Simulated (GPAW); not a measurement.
**CaSi2: band structure with revPBE**

Crystal: CaSi2.

```
CELL_PARAMETERS angstrom
1.91913 1.10801 5.27851
-1.91913 1.10801 5.27851
0.00000 -2.21602 5.27851
ATOMIC_POSITIONS crystal
Ca 0.00000 0.00000 0.00000
Si 0.19684 0.19684 0.19684
Si 0.80316 0.80316 0.80316
```

The cell is a database's computed one.

```json
{"Program": "GPAW 26.7.0", "Task": "band structure", "Functional": "revPBE", "Potentials or basis": "the program's PAW data sets (release 1.2.1) made for this functional", "Cutoff": "600 eV", "Basis": "pw", "k mesh": "5 × 5 × 5", "Occupations": "fermi-dirac, width 0.05 eV", "Spin": "no spin polarisation", "Maxiter": "150", "Band path": "GLB1,BZGX,QFP1Z,LP", "Band points": "60"}
```

| Property | Result |
| --- | --- |
| Pressure | 2.0 GPa |
| Largest force | 0.076 eV/Å |
| Band gap along the path | none (metal or under the smearing width) |

Forces on the atoms (eV/Å):
```
Ca   0.000  0.000  0.000
Si   0.000  0.000  0.076
Si   0.000  0.000 -0.076
```

Stress tensor (GPa, compression positive):
```
2.09 0.00 0.00
0.00 2.09 0.00
0.00 0.00 1.73
```

Levels at the corners of the path, in eV from the Fermi level:
```csv
point,band 6,band 7,band 8,band 9,band 10,band 11,band 12,band 13
Γ,-4.30,-2.36,-1.01,-1.01,1.94,2.92,2.92,2.96
L,-7.21,-2.47,-2.47,-1.76,0.03,0.79,3.53,4.00
B1,-7.47,-4.45,-2.63,-1.74,0.54,2.55,3.21,4.11
B,-7.47,-4.45,-2.63,-1.74,0.54,2.55,3.21,4.11
Z,-5.87,-0.69,-0.69,0.45,1.41,1.73,1.73,2.71
Γ,-4.30,-2.36,-1.01,-1.01,1.94,2.92,2.92,2.96
X,-7.70,-4.51,-2.40,-1.87,0.47,2.36,3.77,3.87
Q,-7.70,-4.51,-2.40,-1.87,0.47,2.36,3.77,3.87
F,-7.30,-3.38,-2.28,-1.85,0.06,2.25,3.13,3.58
P1,-7.11,-3.41,-2.30,-1.72,0.21,2.30,2.48,3.30
Z,-5.87,-0.69,-0.69,0.45,1.41,1.73,1.73,2.71
L,-7.21,-2.47,-2.47,-1.76,0.03,0.79,3.53,4.00
P,-7.11,-3.41,-2.30,-1.72,0.21,2.30,2.48,3.30
```

Run time: 95 s on 1 thread of Arm Neoverse V2, with other jobs on the host, peak memory 0.32 GiB.

Caveat: the k mesh is coarse (spacing up to 0.39 Å⁻¹), so the values aren't converged; the program warned that so skewed a cell can give wrong results.
